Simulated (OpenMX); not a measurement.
Wanted: the native input for an OpenMX 3.8.5 run.

| Property | Result |
| --- | --- |
| Task | single point |
| Functional | PBE |
| Potentials or basis | OpenMX 2013 PBE set, Hg8.0-s3p2d2, S7.0-s2p2d1, grid cutoff 700 Ry |
| k mesh | 7 × 7 × 7 |
| Occupations | fermi-dirac, width 0.05 eV |
| Spin | no spin polarisation |
| Mixing scheme | rmm-diisk |
| SCF threshold | 1e-08 Ha |
| Solver | band |
| Max SCF cycles | 100 |

HgS:

```xyz
2
Lattice="0.0000 2.7908 2.7908 2.7908 0.0000 2.7908 2.7908 2.7908 0.0000" Properties=species:S:1:pos:R:3 pbc="T T T"
Hg    0.0000   -0.0354   -0.0354
S     2.7908    2.7908    2.7908
```

The cell comes from a database or a generator and needn't be the stable form of this composition.

The cell isn't the ideal one: atom 1 moved by [0.0, -0.0354, -0.0354] A.

One way to write it, as run:

HgS.dat

```
System.CurrrentDirectory             ./
System.Name                          HgS
DATA.PATH                            ./DFT_DATA13
level.of.stdout                      1
level.of.fileout                     1
Species.Number                       2
<Definition.of.Atomic.Species
  Hg  Hg8.0-s3p2d2           Hg_PBE13
  S   S7.0-s2p2d1            S_PBE13
Definition.of.Atomic.Species>

Atoms.Number                         2
Atoms.SpeciesAndCoordinates.Unit     FRAC
<Atoms.SpeciesAndCoordinates
    1  Hg   -0.0126686909    0.0000000000    0.0000000000   9.000  9.000
    2  S     0.5000000000    0.5000000000    0.5000000000   3.000  3.000
Atoms.SpeciesAndCoordinates>

Atoms.UnitVectors.Unit               Ang
<Atoms.UnitVectors
     0.0000000000    2.7907650000    2.7907650000
     2.7907650000    0.0000000000    2.7907650000
     2.7907650000    2.7907650000    0.0000000000
Atoms.UnitVectors>

scf.XcType                           GGA-PBE
scf.SpinPolarization                 off
scf.ElectronicTemperature            580.226
scf.energycutoff                     700.0
scf.maxIter                          100
scf.EigenvalueSolver                 band
scf.Kgrid                            7 7 7
scf.Mixing.Type                      rmm-diisk
scf.Init.Mixing.Weight               0.05
scf.Min.Mixing.Weight                0.001
scf.Max.Mixing.Weight                0.3
scf.Mixing.History                   25
scf.Mixing.StartPulay                8
scf.criterion                        1.0e-8
MD.Type                              nomd
scf.fixed.grid                       0.000000000000 0.000000000000 0.000000000000
```

Potentials or basis: OpenMX 2013 PBE set, Hg8.0-s3p2d2, S7.0-s2p2d1, grid cutoff 700 Ry.

The run is started by

```console
$ openmx HgS.dat -nt 1 > HgS.std
```

It gave:

The largest force is 0.092 eV/Å, the band gap on the k mesh is none (metal or under the smearing width) and the mulliken charges are Hg +0.19; S -0.19 e.

Caveat: Mulliken charges move with the basis; the basis of atomic orbitals isn't converged, which shifts pressures, moduli and gaps.

Wall time 78 s on 1 thread of AMD EPYC 9R45 96-Core Processor (Zen 5) (shared host), peak memory 1.4 GiB.
